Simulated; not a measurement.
# NbCo2 (Fd-3m): a series of runs

Aim: see how the results for NbCo2 move with the level of theory and the settings. Levels: LDA, PBE, PBEsol, RPBE. Tasks: relaxation of cell and atoms.

Everything below comes from runs of the program. Logs are shortened: lines on timing, memory, paths and dates and some standing lists are left out, and cuts for length are marked.

**1. Starting point**

It takes space group Fd-3m (No. 227, cubic). Conventional cell: a = 6.774 Å, b = 6.774 Å, c = 6.774 Å, α = 90.00°, β = 90.00°, γ = 90.00°. Around Nb (site symmetry -43m) lie 12 Co at 2.81 Å and 4 Nb at 2.93 Å. Co (site symmetry -3m) has 6 Co at 2.39 Å as nearest neighbours.

**2. Relaxation of cell and atoms, LDA, collinear spin, ferromagnetic start**

Contents of input.yaml:

```yaml
crystal:
  lattice:
    - [0.0, 3.387, 3.387]
    - [3.387, 0.0, 3.387]
    - [3.387, 3.387, 0.0]
  atoms:
    - { symbol: Nb, position: [0.75, 0.75, 0.75] }
    - { symbol: Nb, position: [0.5, 0.5, 0.5] }
    - { symbol: Co, position: [0.125, 0.625, 0.125], spin: 2.0 }
    - { symbol: Co, position: [0.125, 0.125, 0.625], spin: 2.0 }
    - { symbol: Co, position: [0.625, 0.125, 0.125], spin: 2.0 }
    - { symbol: Co, position: [0.125, 0.125, 0.125], spin: 2.0 }
hamiltonian:
  xc: lda
  pseudopotentials: { kind: paw }
magnetization:
  spin_polarized: true
kpoints:
  mp_grid: { grid: [7, 7, 7] }
scf:
  occupations: { method: fermi_dirac, width: 0.05 }
output:
  forces: true
  stress: true
  eigenvalues: true
relax:
  f_tol: 0.01
  max_steps: 40
  cell: { stress_tol: 0.05 }
```

Potentials or basis: built-in PAW.

Command:

```console
$ dft run input.yaml --threads 2 --pin off --max-ram 5632MiB --backend cpu --events-out ev --progress --plain --runs-dir out
```

The log of the run:

```text
Warning: RAYON_NUM_THREADS=2 ignored (pool sized by the plan → 2); use --threads N
Engine: dft, aarch64-unknown-linux-gnu
Pseudopotentials: kind: paw
Pseudopotential: Nb, paw, valence charge 13, recommended cutoff 420 eV (normal), Nb.paw
Pseudopotential: Co, paw, valence charge 17, recommended cutoff 420 eV (normal), Co.paw
Functional definition: SPW92
  exchange = slater_x
  correlation = pw_c
Crystal: 6 atoms, lattice volume = 77.710 Å³
Basis set: ecut = 420 eV, 1471 PW (Γ)
Bands: 62, of which v1, the nominal top of the filled ones, is band 47 counted from 1 (46 counted from 0)
Symmetry: 48 space group operations
Space group: Fd-3m (ITA 227), of the structure as read, at distance tolerance 4.3e-5 Å
Magnetic group: BNS 227.128 (UNI 1630), of the structure as read, at distance tolerance 4.3e-5 Å
k-points: 20 of 343
Non-local potential: Nb, projectors of the file, l = 0: 3, l = 1: 2, l = 2: 2, l = 3: 1
Non-local potential: Co, projectors of the file, l = 0: 3, l = 1: 2, l = 2: 3, l = 3: 1
PAW form: soft (Blöchl's): semilocal exchange-correlation on the pseudo side does not see the compensation charge
PAW frozen core: Nb, regenerated for the run's functional, and the local potential with it (the file was generated under x = pbe(κ = 0.804, μ = 0.2195149727645171), c = pbe(β = 0.06672455060314922))
PAW frozen core: Co, regenerated for the run's functional, and the local potential with it (the file was generated under x = pbe(κ = 0.804, μ = 0.2195149727645171), c = pbe(β = 0.06672455060314922))
PAW one-centre angular grid: Nb, 590 points (default); XC on 64 Gauss nodes
PAW one-centre angular grid: Co, 590 points (default); XC on 64 Gauss nodes
Initial density: superposition of atomic densities (chi_scale 0.1, normalization cell)
Starting moments: Σ|m| = 8 μB on 4 of 6 sites
Initial wavefunctions: pseudopotential atomic-orbital guess
Functional: x = slater, c = lda
[... 160 lines left out ...]
  E_xc         = -989.010355
  E_vxc        = -1256.399448  (∫ρ·V_xc dr)
  E_paw        = -11736.362676  (= ΣΔE_a)
  E_vpaw       = -2175.119319  (= ΣTr[D̂ρ^β])
  E_aug_tail   = 0.000089  (compensation charges beyond the density's cutoff)
  E_ewald      = -13209.039624
  E_core_change = 2.524391  (= ΣΔE_core)
  E_smearing   = -0.071517  (= −TS)
  E_closure    = -0.000000  (closes the sum)
  Σ components = -29137.739242   (vs F -29137.739242, Δ=0.00e0)
--- Forces (eV/Å), atoms counted from 1 ---
  atom   1  Nb    -0.00000000    -0.00000000     0.00000000
  atom   2  Nb     0.00000000     0.00000000    -0.00000000
  atom   3  Co     0.00000000     0.00000000     0.00000000
  atom   4  Co     0.00000000    -0.00000000     0.00000000
  atom   5  Co     0.00000000    -0.00000000    -0.00000000
  atom   6  Co     0.00000000    -0.00000000     0.00000000
  max |Σ_I F_I| component: 9.25e-18 eV/Å
--- Stress (GPa, compression-positive) ---
       -0.000299       0.000000       0.000000
        0.000000      -0.000299       0.000000
        0.000000       0.000000      -0.000299
  P = ⅓ Tr σ = -0.0003 GPa (-0.003 kbar)
--- Band table (eV; the first three rows and the last of 40) ---
  k-point 0 ↑: bands = ["-73.8291", "-73.7414", "-73.7414", "-73.7414", "-37.9165", "-37.6024", "-37.6024", "-37.6024", "-37.4931", "-37.4931", "-37.3059", "-37.3059", "-37.3059", "-37.3021", "-37.3021", "-37.3021", "-34.3100", "-34.0890", "-10.6254", "-10.6254", "-10.6254", "-10.1347", "-10.1347", "-10.1347", "12.0222", "15.4803", "15.9290", "15.9290", "15.9290", "17.2948", "17.2948", "17.2948", "17.3857", "17.3857", "17.8657", "17.8657", "19.3410", "19.3410", "19.3410", "19.3810", "19.3810", "19.3810", "19.6911", "19.6911", "19.8196", "19.8196", "19.8196", "21.2820", "21.2820", "21.2820", "21.3843", "21.3843", "21.3843", "21.7175", "24.1068", "24.1068", "28.6402", "28.6402", "28.6402", "29.1164", "29.8804", "29.8804"]
  k-point 1 ↑: bands = ["-73.8259", "-73.7447", "-73.7414", "-73.7414", "-37.8992", "-37.5995", "-37.5947", "-37.5947", "-37.4890", "-37.4890", "-37.3278", "-37.3154", "-37.3154", "-37.3045", "-37.3045", "-37.3021", "-34.3009", "-34.0972", "-10.6355", "-10.6355", "-10.6224", "-10.1407", "-10.1238", "-10.1238", "12.2874", "15.5610", "15.9188", "15.9188", "16.0356", "17.0419", "17.2310", "17.2310", "17.4338", "17.4338", "18.0785", "18.0785", "18.9252", "19.0229", "19.0229", "19.4482", "19.4482", "19.4560", "19.7234", "19.7234", "19.8051", "19.9849", "19.9849", "20.4379", "21.1688", "21.1688", "21.2820", "21.4489", "21.4489", "22.6922", "23.9965", "23.9965", "27.1041", "28.2804", "28.2804", "29.5035", "30.0390", "30.0390"]
  k-point 2 ↑: bands = ["-73.8176", "-73.7531", "-73.7414", "-73.7414", "-37.8565", "-37.5878", "-37.5777", "-37.5777", "-37.4735", "-37.4735", "-37.3857", "-37.3482", "-37.3482", "-37.3047", "-37.3047", "-37.3020", "-34.2776", "-34.1185", "-10.6566", "-10.6566", "-10.6220", "-10.1472", "-10.1008", "-10.1008", "13.0217", "15.5837", "15.9398", "15.9398", "16.3693", "16.5380", "17.2813", "17.2813", "17.5462", "17.5462", "18.0887", "18.0887", "18.2352", "18.7222", "18.7222", "19.0285", "19.5407", "19.5407", "19.7727", "19.7753", "19.7753", "20.0202", "20.3585", "20.3585", "20.7548", "20.7548", "21.2819", "21.6582", "21.6582", "23.4041", "23.8652", "23.8652", "25.1731", "27.2703", "27.2703", "30.2526", "30.2526", "30.3724"]
  k-point 19 ↓: bands = ["-73.7914", "-73.7793", "-73.7415", "-73.7415", "-37.7259", "-37.6629", "-37.5199", "-37.5127", "-37.4755", "-37.4511", "-37.4173", "-37.4058", "-37.3538", "-37.3531", "-37.3521", "-37.3171", "-34.2109", "-34.1820", "-10.7470", "-10.7218", "-10.4349", "-10.3301", "-10.0358", "-10.0164", "14.8507", "15.2395", "16.0342", "16.1758", "16.6563", "16.9325", "17.2022", "17.2395", "17.4822", "17.5282", "17.7082", "17.7417", "18.1610", "18.1836", "18.3836", "18.5952", "18.7018", "18.8841", "19.3550", "19.4091", "20.1045", "20.2959", "20.6404", "20.6796", "21.0589", "21.1858", "21.5066", "21.7667", "22.4648", "23.0325", "23.1495", "23.7136", "23.8467", "23.8606", "27.2400", "28.8734", "31.3232", "31.4158"]
--- Relaxed structure (5 steps of the walk, 5 accepted, 2 SCFs on fresh bases) ---
  F+E_penalty+E_count = -29137.73924187 eV   max|allowed force component| = 1.465e-17 eV/Å   (the final SCF, on the basis selected at the relaxed cell)
  cell:  # Å, volume = 71.5365 Å³
    - [-2.468070972413813e-34, 3.294825856627708, 3.294825856627708]
    - [3.294825856627708, -7.690827018171768e-34, 3.294825856627708]
    - [3.294825856627708, 3.294825856627708, 2.8661467685037687e-34]
  atoms:
    - { symbol: Nb, position: [0.7499999999999999, 0.7499999999999999, 0.7499999999999999] }
    - { symbol: Nb, position: [0.49999999999999994, 0.49999999999999994, 0.49999999999999994] }
    - { symbol: Co, position: [0.125, 0.6249999999999999, 0.125] }
    - { symbol: Co, position: [0.12499999999999999, 0.12499999999999999, 0.6249999999999999] }
    - { symbol: Co, position: [0.6249999999999999, 0.125, 0.125] }
    - { symbol: Co, position: [0.12499999999999999, 0.12499999999999999, 0.12499999999999999] }
```

It took 57 s on 2 threads of Arm Neoverse V2, shared host; peak memory 0.47 GiB.

What came out:

```yaml
Free_energy: -29137.7392 eV
Relaxed_volume: 11.92 Å³/atom
Relaxed_cell: a = 4.660 Å, b = 4.660 Å, c = 4.660 Å, α = 60.00°, β = 60.00°, γ = 60.00°
Space_group_after_relaxing_to_0.05_Å: Fd-3m (No. 227)
Energy_gained_by_relaxing: 66.3 meV/atom
Ionic_steps: 7
Pressure_after_relaxing: 0.0 GPa
Band_gap_on_the_k_mesh: none (metal or under the smearing width)
Net_moment: 0.00 μB per cell
Absolute_moment: 0.00 μB per cell
```

The path:
```csv
step,energy change (eV),largest force (eV/Å),volume (Å³)
1,0.0000,0.0000,77.71
2,-0.3985,0.0000,71.03
3,-0.4013,0.0000,71.64
4,-0.4014,0.0000,71.57
5,-0.3975,0.0000,71.57
6,-0.3975,0.0000,71.54
7,-0.3975,0.0000,71.54
```

Final structure:
```
CELL_PARAMETERS angstrom
0.00000 3.29483 3.29483
3.29483 0.00000 3.29483
3.29483 3.29483 0.00000
ATOMIC_POSITIONS crystal
Nb 0.75000 0.75000 0.75000
Nb 0.50000 0.50000 0.50000
Co 0.12500 0.62500 0.12500
Co 0.12500 0.12500 0.62500
Co 0.62500 0.12500 0.12500
Co 0.12500 0.12500 0.12500
```

Caveat: the starting moments collapsed, and a magnetic state may lie lower; the plane-wave basis is chosen anew once the cell has moved, so the energies of steps on either side of that aren't comparable; the PAW data sets come from PBE, with cores solved anew for the run's functional, which leaves a small shift of forces and pressure; the starting moments weren't kept. LDA usually gives volumes a few per cent too small.

(Part 1 of 2 ends here.)
